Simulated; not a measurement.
# PdPt under changes of volume

One of the cells (15.117 Å³/atom); the others are scaled copies at fixed shape and fractional positions:

```
Pt Pd
1.0
     1.38340    0.79871    4.56037
    -1.38340    0.79871    4.56037
     0.00000   -1.59741    4.56037
Pt Pd
1 1
Cartesian
  0.0000 0.0000 6.8406
  0.0000 0.0000 0.0000
```

The cell comes from a database or a generator and needn't be the stable form of this composition.

- Program: an electronic-structure code
- Functional: PBE
- Potentials or basis: all-electron LAPW, scalar-relativistic
- Cutoff: 292 eV (chosen from the basis error)
- Basis error allowed: 0.0005 eV/atom
- k mesh: 11 × 11 × 11
- Occupations: fermi-dirac, width 0.05 eV
- Spin: no spin polarisation

```csv
volume (Å³/atom),energy over the lowest point (meV/atom),pressure (GPa)
14.210,72.01,21.3
14.512,38.30,14.9
14.814,?,?
15.117,3.60,4.3
15.419,0.00,-0.1
15.721,4.07,-3.9
16.024,14.90,-7.3
```

What does the run at 14.814 Å³/atom give?

Energy over the lowest point 15.94 meV/atom; pressure 9.2 GPa.

Worked out: A Birch-Murnaghan fit of order 3 (a polynomial in V^(-2/3)) to the other rows has its minimum at 15.40 Å³/atom with B0 = V·E''(V) = 208 GPa and B' = 5.7 at fixed shape and positions, which overstates the stiffness. It gives 15.98 meV/atom at 14.814 Å³/atom, against the run's 15.94, and -dE/dV = 9.1 GPa, against 9.2.

Energies are extrapolated to zero smearing.

Timing: 7 timed runs behind this (PBE single point; inputs of 2 atoms) took 2.4 to 2.7 min of wall time each (median 2.5 min), on one thread of Arm Neoverse N1. Launch command: `dft run input.yaml --threads 1 --pin off --max-ram 3072MiB --backend cpu --events-out ev --progress --plain --runs-dir out`. The hosts were shared with other jobs. The program was a development build.
